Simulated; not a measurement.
What does this script print? It uses the program's Python interface.

The script, `run_plan.py`:
```python
"""Dry run for AlAs: grids, bands and k-points."""

from dataclasses import replace
import logging
import sys

import dft as az

logging.basicConfig(stream=sys.stdout, format="%(levelname)s:%(name)s:%(message)s")
logger = logging.getLogger("alas")
logger.setLevel(logging.INFO)


def main() -> None:
    lattice = az.Lattice.of(
        (7.02253, 0.0, 0.0),
        (0.0, 7.02253, 0.0),
        (0.0, 0.0, 7.02253),
    )
    sites = [
        ("Al", (0.3415, 0.3415, 0.3415)),
        ("Al", (0.1585, 0.6585, 0.8415)),
        ("Al", (0.8415, 0.1585, 0.6585)),
        ("Al", (0.6585, 0.8415, 0.1585)),
        ("Al", (0.6585, 0.6585, 0.6585)),
        ("Al", (0.8415, 0.3415, 0.1585)),
        ("Al", (0.1585, 0.8415, 0.3415)),
        ("Al", (0.3415, 0.1585, 0.8415)),
        ("As", (0.1412, 0.1412, 0.1412)),
        ("As", (0.3588, 0.8588, 0.6412)),
        ("As", (0.6412, 0.3588, 0.8588)),
        ("As", (0.8588, 0.6412, 0.3588)),
        ("As", (0.8588, 0.8588, 0.8588)),
        ("As", (0.6412, 0.1412, 0.3588)),
        ("As", (0.3588, 0.6412, 0.1412)),
        ("As", (0.1412, 0.3588, 0.6412)),
    ]
    cell = az.Crystal(lattice=lattice)
    for symbol, position in sites:
        cell = cell.atom(symbol, position)

    calculation = (
        cell.calculation()
        .functional("pbesol")
        .basis(420)
        .kpoints(4)  # sampling of the Brillouin zone
        .occupations("fixed")
    )
    for repeats in [(1, 1, 1), (2, 1, 1), (2, 2, 1)]:
        told = replace(calculation, crystal=cell.supercell(*repeats)).session().plan(dry_run=True).describe()
        print(repeats, "bands", told.n_bands, "plane waves", tuple(told.n_pw_range), "k-points", len(told.kweights), "grid", tuple(told.fft_dense), "symmetry operations", told.n_sym_ops)


if __name__ == "__main__":
    main()
```

Output of `python run_plan.py`:
```text
(1, 1, 1) bands 88 plane waves (6754, 6816) k-points 11 grid (48, 48, 48) symmetry operations 24
(2, 1, 1) bands 176 plane waves (13508, 13614) k-points 27 grid (96, 48, 48) symmetry operations 16
(2, 2, 1) bands 352 plane waves (27016, 27179) k-points 27 grid (96, 96, 48) symmetry operations 32
```

The structure comes from a database and needn't be a stable phase.

Time and hardware: the run behind this (16 atoms in its input) took 1.5 s of wall time on one thread of Arm Neoverse V2. The host was shared with other jobs. The program was a development build.
